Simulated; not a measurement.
**InGa3N4: a faulty run and its cure**

The input below was meant for crystalline InGa3N4, with PBE, plane waves and PAW.

```yaml
crystal:
  lattice:
    - [3.3056061984, 0.0, 0.0]
    - [-1.6528030992, 2.8627389427, 0.0]
    - [0.0, 0.0, 10.825164]
  atoms:
    - { symbol: In, position: [0.0, 0.0, 0.998534] }
    - { symbol: Ga, position: [0.6666666667, 0.3333333333, 0.259491] }
    - { symbol: Ga, position: [0.6666666667, 0.3333333333, 0.738009] }
    - { symbol: Ga, position: [0.0, 0.0, 0.498224] }
    - { symbol: "N", position: [0.6666666667, 0.3333333333, 0.079963] }
    - { symbol: "N", position: [0.6666666667, 0.3333333333, 0.555965] }
    - { symbol: "N", position: [0.0, 0.0, 0.316436] }
    - { symbol: "N", position: [0.0, 0.0, 0.795179] }
basis:
  ecutwfc: 420
kpoints:
  mp_grid: { grid: [12, 12, 4] }
hamiltonian:
  xc: pbe
scf:
  occupations: { method: fermi_dirac, width: 0.3 }
output:
  forces: true
  stress: true
  eigenvalues: true
```

Command:

```bash
dft run input.yaml --threads 2 --pin off --max-ram 5120MiB --backend cpu --events-out ev --progress --plain --runs-dir out
```

From the log (HF is the Harris–Foulkes energy, dr2 the density residual in eV):

```text
band count auto-derived: 47 (N_el = 72.0; filled up to band 36; 44 by the electrons, moments and atoms)
Pseudopotential: In, paw, valence charge 13, recommended cutoff 420 eV (normal)
Pseudopotential: Ga, paw, valence charge 13, recommended cutoff 420 eV (normal)
Pseudopotential: N, paw, valence charge 5, recommended cutoff 420 eV (normal)
Crystal: 8 atoms, lattice volume = 102.439 Å³
Basis set: ecut = 420 eV, 2041 PW (Γ), exchange–correlation on 48×48×150 points (8 copies of the dense FFT grid, shifted against one another)
Bands: 47, of which v1, the nominal top of the filled ones, is band 36 counted from 1 (35 counted from 0)
Symmetry: 6 space group operations
Space group: P3m1 (ITA 156), of the structure as read, at distance tolerance 4.7e-5 Å
k-points: 69 of 576 (time reversal used)
Initial density: superposition of atomic densities, corrected by the library's trained network
SCF iter   1: HF=-18484.928996 eV  Δρ=2.16e-3  dr2=8.16e-3
SCF iter   2: HF=-18484.928570 eV  Δρ=8.29e-4  dr2=2.39e-3
SCF iter   3: HF=-18484.928610 eV  Δρ=4.54e-4  dr2=1.44e-3
SCF iter   4: HF=-18484.928518 eV  Δρ=2.63e-4  dr2=5.97e-4
   ...
SCF iter   9: HF=-18484.928372 eV  Δρ=2.11e-5  dr2=6.70e-7
SCF iter  10: HF=-18484.928372 eV  Δρ=8.44e-6  dr2=1.37e-7
SCF iter  11: F=-18484.928372 eV  HF=-18484.928372 eV  Δρ=4.46e-6  dr2=4.25e-8
the search or the solves at the SCF's close seem to have found levels that the self-consistency loop had missed (the run counts 1). By its estimate they hold under 1e-12 electrons; where the run keeps them, the occupations were computed again with them
SCF 1 converged in 11 iterations: F = -18484.928372 eV  dr2 = 4.25e-8
SCF converged after 11 iterations
Free energy (F): -18484.928372 eV
E sigma→0 (E₀):  -18484.903505 eV
Entropy (-TS):   -0.049733 eV (-6.217 meV/atom)
Fermi energy:    10.370353 eV
--- Forces (eV/Å), atoms counted from 1 ---
  atom   1  In     0.00000000     0.00000000    -0.05595998
  atom   2  Ga     0.00000000    -0.00000000    -0.00675571
  atom   3  Ga     0.00000000    -0.00000000    -0.00218742
  atom   4  Ga     0.00000000     0.00000000     0.07273481
  atom   5  N     -0.00000000     0.00000000    -0.03147300
  atom   6  N      0.00000000    -0.00000000    -0.03836463
  atom   7  N      0.00000000     0.00000000     0.00743042
  atom   8  N      0.00000000     0.00000000     0.05458080
--- Stress (GPa, compression-positive) ---
       -0.135871       0.000000      -0.000000
        0.000000      -0.135871       0.000000
       -0.000000       0.000000       0.293134
  P = ⅓ Tr σ = 0.0071 GPa (0.071 kbar)
```

Question: Which fault does the input hold?
A. An atom listed twice
B. A smearing wider than the gap allows
C. One k-point for a metal
D. No spin polarisation on a magnet
E. Lattice vectors converted from bohr twice

Answer: B. The width is not small against the gap, so it moves electrons across it. The cure is a narrow smearing or fixed occupations.

Mended input, as a difference:

```diff
 scf:
-  occupations: { method: fermi_dirac, width: 0.3 }
+  occupations: { method: gaussian, width: 0.02 }
```

Result of the mended run: a pressure of -0.12 GPa, a largest force of 0.061 eV/Å, a gap on the mesh of 0.59 eV. The faulty run's energy lay 1.57 meV per atom higher.

The mended run took 31 s on 2 threads of Intel(R) Xeon(R) Processor @ 2.50GHz (Skylake/Cascade Lake), on a shared host, peak memory 0.55 GiB.